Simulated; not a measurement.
Crystal: Ta2CS2.

```
CELL_PARAMETERS angstrom
1.64392 0.94912 8.86482
-1.64392 0.94912 8.86482
0.00000 -1.89824 8.86482
ATOMIC_POSITIONS crystal
Ta 0.37784 0.37784 0.37784
Ta 0.62216 0.62216 0.62216
S 0.22858 0.22858 0.22858
S 0.77142 0.77142 0.77142
C 0.00000 0.00000 0.00000
```

The cell comes from a database or a generator and needn't be the stable form of this composition.

| Quantity | Value |
| --- | --- |
| Program | unnamed code |
| Task | single point |
| Functional | PBE |
| Potentials or basis | built-in PAW |
| Cutoff | 420 eV (not typed: the program's choice for these potentials) |
| k mesh | 9 × 9 × 9 |
| Occupations | fermi-dirac, width 0.05 eV |
| Spin | no spin polarisation |

On this cell: pressure 1.5 GPa; largest force 0.261 eV/Å; band gap on the k mesh none (metal or under the smearing width).

The same run follows on a disturbed copy (atoms moved at random, drawn with an rms of 0.05 Å):

```
Ta S C
1.0
     1.64392    0.94912    8.86482
    -1.64392    0.94912    8.86482
     0.00000   -1.89824    8.86482
Ta S C
2 2 1
Direct
  0.36916 0.39009 0.37487
  0.61682 0.63199 0.61821
  0.23587 0.21157 0.23932
  0.76297 0.77995 0.77070
  0.00006 0.00416 0.99395
```

Problem. What does the disturbed cell give?

Solution. The energy (extrapolated to zero smearing) moves by +6.3 meV/atom; pressure 2.1 GPa; largest force 0.669 eV/Å; band gap on the k mesh none (metal or under the smearing width).

Forces in eV/Å, atoms in the order of the input:
```
Ta   0.267 -0.040 -0.468
Ta   0.446 -0.182  0.235
S   -0.426  0.280 -0.433
S   -0.023  0.068  0.383
C   -0.265 -0.127  0.284
```

Stress tensor (GPa, compression positive):
```
 1.61 -0.42  1.73
-0.42  1.14 -0.80
 1.73 -0.80  3.55
```

Time and hardware: of two timed runs behind this (PBE single point; inputs of 5 atoms), the shorter took 3.3 s of wall time and the longer 14 s, on 2 threads of Intel Xeon 6975P-C (Granite Rapids). Launch command: `dft run input.yaml --threads 2 --pin off --max-ram 5120MiB --backend cpu --events-out ev --progress --plain --runs-dir out`. The hosts were shared, so the times are rough. The program was a development build.
